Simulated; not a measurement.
**Gap bowing between SnO₂ and TiO₂**

Plane-wave DFT, r2SCAN, scalar-relativistic PAW potentials, cutoff 500 eV, no spin-orbit coupling; no spin polarisation. Ti takes a share x of the Sn sites in ordered cells of 12 atoms, both ends in space group P4_2/mnm; cell and atoms relaxed, the order of lowest energy found at each x, Kohn–Sham gaps over the whole zone.

| x | space group | V (Å³/atom) | gap (eV) |
| --- | --- | --- | --- |
| 0.000 | P4_2/mnm | 12.085 | 1.769 |
| 0.250 | Immm | 11.680 | 2.470 |
| 0.500 | Cmmm | 11.253 | 2.210 |
| 0.750 | Immm | ? | ? |
| 1.000 | P4_2/mnm | 10.403 | 2.219 |

Fit the bowing parameter and predict the missing row.

With E_g(x) = (1 − x)E_A + xE_B − b x(1 − x), the given alloys yield b = -3.14 eV at x = 0.250, -0.86 eV at x = 0.500; least squares gives b = -1.68 eV. At x = 0.750 the line stands at 2.106 eV and the fit at 2.421 eV; the run gave 2.205 eV. The miss is 216 meV: this row alone gives b = -0.53 eV, so one b doesn't serve. Each small cell has its own order, and the band or valley that sets the gap can change along the series. Gaps above the line (negative b) as a rule mean that the lowest valley changes along the series, and each valley then needs a fit of its own. A linear mix of volumes gives 10.824 Å³/atom against 10.836 (+0.1 %).

Cost: about 14 core-minutes for the runs cited, on Intel Xeon Platinum 8488C (Sapphire Rapids) (shared hosts).